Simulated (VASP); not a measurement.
# TlF: single point with PBEsol

Crystal: TlF.

```
Tl F
1.0
     0.00000    2.74750    3.04000
     2.59000    0.00000    3.04000
     2.59000    2.74750    0.00000
Tl F
1 1
Cartesian
  0.0000 0.0000 0.0000
  2.5900 2.7475 2.5400
```

The cell isn't the ideal one: all F atoms moved -0.500 Å, as atom 2 along Cartesian [0 0 1].

```yaml
Program: VASP 6.6.1
Task: single point
Functional: PBEsol
Potentials_or_basis: VASP PAW PBE potentials, release 64 (Tl_d, F)
Cutoff: 520 eV
k_mesh: 8 × 8 × 8
Occupations: gaussian, width 0.05 eV
Spin: no spin polarisation
Dipole_correction: no
Further_INCAR_settings: ALGO = Fast; EDIFF = 1e-07; NBANDS = 17
```

```yaml
Pressure: 0.9 GPa
Largest_force: 0.041 eV/Å
Band_gap_on_the_k_mesh: 2.23 eV, direct
```

Forces on the atoms (eV/Å):
```
Tl   0.000  0.000 -0.041
F    0.000  0.000  0.041
```

Stress tensor (GPa, compression positive):
```
 2.64  0.00  0.00
 0.00 -0.08  0.00
 0.00  0.00  0.16
```

Levels at points of the mesh, in eV from the valence-band top:
```tsv
k point	band 8	band 9	band 10	band 11	band 12	band 13
(0.00, 0.00, 0.00)	-2.68	-2.53	-2.45	9.09	9.65	10.08
(0.50, 0.00, 0.00)	-2.58	-2.32	0.00	2.23	7.20	8.44
(0.50, 0.50, 0.00)	-3.02	-2.79	-1.74	3.41	7.84	8.20
(0.50, 0.00, 0.50)	-3.11	-3.09	-1.77	4.04	6.36	7.11
(0.00, 0.50, 0.50)	-3.32	-3.01	-1.52	4.63	5.73	6.71
```

It took 52 s on 1 thread of Intel(R) Xeon(R) Platinum 8375C CPU @ 2.90GHz (Ice Lake), on a shared host, peak memory 0.2 GiB.

Caveat: the PAW data sets were made with another functional, which shifts forces and pressure a little; spin-orbit coupling is left out, which as a rule narrows the gap of such compounds by several tenths of an eV. A k mesh can miss the band edges.
